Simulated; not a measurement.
Wanted: the native input for a run.

- Task: single point
- Functional: r2SCAN
- Potentials or basis: built-in PAW
- Cutoff: 500 eV (not typed: the program's choice for these potentials)
- k mesh: 5 × 5 × 5
- Occupations: fermi-dirac, width 0.05 eV
- Spin: collinear spin, ferromagnetic start
- Starting moments: [2.0, 0.0, 0.0, 0.0, 0.0] μB
- Hubbard terms: Co d U = 3 eV
- Hubbard projectors: ortho-atomic (the default)
- Double counting: fll (the default)

Crystal: KCoF3.

```xyz
5
Lattice="4.0710 0.0000 0.0000 0.0000 4.0710 0.0000 0.0000 0.0000 4.0710" Properties=species:S:1:pos:R:3 pbc="T T T"
Co    2.0355    2.0355    2.0355
K     0.0000    0.0000    0.0000
F     2.0355    2.0355    0.0000
F     2.0355    0.0000    2.0355
F     0.0000    2.0355    2.0355
```

These files were run (other wordings do the same):

input.yaml

```yaml
crystal:
  lattice:
    - [4.071, 0.0, 0.0]
    - [0.0, 4.071, 0.0]
    - [0.0, 0.0, 4.071]
  atoms:
    - { symbol: Co, position: [0.5, 0.5, 0.5], spin: 2.0 }
    - { symbol: K, position: [0.0, 0.0, 0.0] }
    - { symbol: F, position: [0.5, 0.5, 0.0] }
    - { symbol: F, position: [0.5, 0.0, 0.5] }
    - { symbol: F, position: [0.0, 0.5, 0.5] }
hamiltonian:
  xc: r2scan
  pseudopotentials: { kind: paw }
  hubbard: { sites: [{ species: Co, l: d, u_eff: 3.0 }] }
magnetization:
  spin_polarized: true
kpoints:
  mp_grid: { grid: [5, 5, 5] }
scf:
  occupations: { method: fermi_dirac, width: 0.05 }
output:
  forces: true
  stress: true
  eigenvalues: true
```

Potentials or basis: built-in PAW.

Launch:

```console
$ dft run input.yaml --threads 2 --pin off --max-ram 5632MiB --backend cpu --events-out ev --progress --plain --runs-dir out
```

It gave:

```
Pressure               : 0.2 GPa
Band gap on the k mesh : 3.90 eV, indirect (least direct gap 4.55 eV)
Net moment             : 3.00 μB per cell
Absolute moment        : 3.02 μB per cell
Site moments           : Co +2.66; K -0.00; F +0.05 μB
```

Caveat: the magnetic or orbital state may not be the lowest; odd divisions of the mesh miss points on the zone boundary, where band edges often lie, so the gap on the mesh can be too wide; a cell with one magnetic atom can't hold antiferromagnetic order, which such compounds often take; the PAW data sets come from PBE, with cores solved anew for the run's functional, which leaves a small shift of forces and pressure.

Run time: 80 s on 2 threads of Arm Neoverse V1, with other jobs on the host, peak memory 0.83 GiB.
